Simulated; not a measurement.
# Two inputs for LiMgH14Cl3O7

Cell: a computed structure from the Materials Project (it need not be an observed phase).

```
Li Mg H Cl O
1.0
     6.67615    0.00000    0.00000
     0.21493    6.68614    0.00000
     0.21967    0.21490    6.88745
Li Mg H Cl O
1 1 14 3 7
Direct
  0.56141 0.56163 0.56415
  0.15345 0.15397 0.15319
  0.49607 0.93371 0.23766
  0.23698 0.49521 0.94060
  0.93750 0.23421 0.49044
  0.22625 0.92240 0.82102
  0.81742 0.22974 0.92638
  0.91976 0.81366 0.22631
  0.48732 0.11196 0.38329
  0.38896 0.49006 0.11310
  0.11391 0.38590 0.48454
  0.35291 0.11756 0.80802
  0.80127 0.35917 0.11422
  0.11392 0.80415 0.35151
  0.87282 0.70874 0.70494
  0.69930 0.87221 0.71570
  0.63831 0.21038 0.64712
  0.63858 0.63157 0.23129
  0.20937 0.64546 0.64239
  0.42960 0.06448 0.26392
  0.26726 0.42864 0.06577
  0.06650 0.26428 0.42497
  0.72647 0.72667 0.71533
  0.23964 0.05444 0.87807
  0.87279 0.24348 0.05529
  0.05136 0.87357 0.24003
```

Sites (sets of like atoms) are named by element and the number of their first atom in this list.

Reference run. Level of theory: DFT, PBE, plane waves and PAW, scalar-relativistic, 420 eV cutoff, Γ-centred 4×4×4 k-points, Fermi–Dirac smearing 0.02 eV.

(1) The input is changed as follows: `hamiltonian.xc`: pbe → r2scan; `accuracy`: not typed → medium. What happens to V_zz (10²¹ V/m²) and η?

Results:

(1) 

| site | atom | V_zz reference | η reference | V_zz changed | η changed |
| --- | --- | --- | --- | --- | --- |
| H10 | 10 | 3.33 | 0.15 | 3.23 | 0.16 |
| H15 | 15 | 3.74 | 0.13 | 3.65 | 0.14 |
| Cl17 | 17 | -1.52 | 0.24 | -1.32 | 0.29 |
| Cl18 | 18 | -2.54 | 0.78 | -2.26 | 0.77 |
| Cl19 | 19 | -1.69 | 0.78 | -1.44 | 0.81 |
| O20 | 20 | -15.25 | 0.69 | -15.53 | 0.70 |
| O21 | 21 | -15.13 | 0.70 | -15.41 | 0.71 |
| O22 | 22 | -15.31 | 0.69 | -15.58 | 0.70 |
| O23 | 23 | -15.33 | 0.75 | -15.71 | 0.75 |
| O24 | 24 | -15.28 | 0.70 | -15.54 | 0.70 |
| O25 | 25 | -15.30 | 0.70 | -15.58 | 0.71 |
| O26 | 26 | -15.37 | 0.70 | -15.64 | 0.71 |

The largest change of V_zz is on O23, from -15.33 to -15.71. In per cent, |V_zz| changes by -3 to -2 on H, -15 to -11 on Cl, +2 on O (all sites that start above 0.5). The table leaves out 14 of the 26 sites, with |V_zz| up to 3.70; their tensors move by 0.10 at most along any direction. The statements above cover all sites. The cutoff that the program takes moves with it, from 420 to 500 eV. At these positions the changed run has forces up to 0.7 eV/Å, so its atoms aren't at their own equilibrium. SCF iterations: 7 and 7.

On the reference run: The largest force is 0.3 eV/Å, so the atoms aren't at the calculated equilibrium and relaxing them would move these values. With these PAW files V_zz is typically within 2 to 3 % of all-electron values, but misses above 10 % occur on Li. The lattice is static: at room temperature water may turn and average the couplings of its hydrogen.

Run times: of two timed runs behind this (inputs of 26 atoms), the shorter needed 50 s of wall time and the longer 1.7 min, on one thread of Intel Xeon 6975P-C (Granite Rapids). Launch command: `dft run input.yaml --threads 1 --pin off --max-ram 2560MiB --backend cpu --events-out ev --progress --plain --runs-dir out`. The hosts were shared with other jobs. The program was a development build.
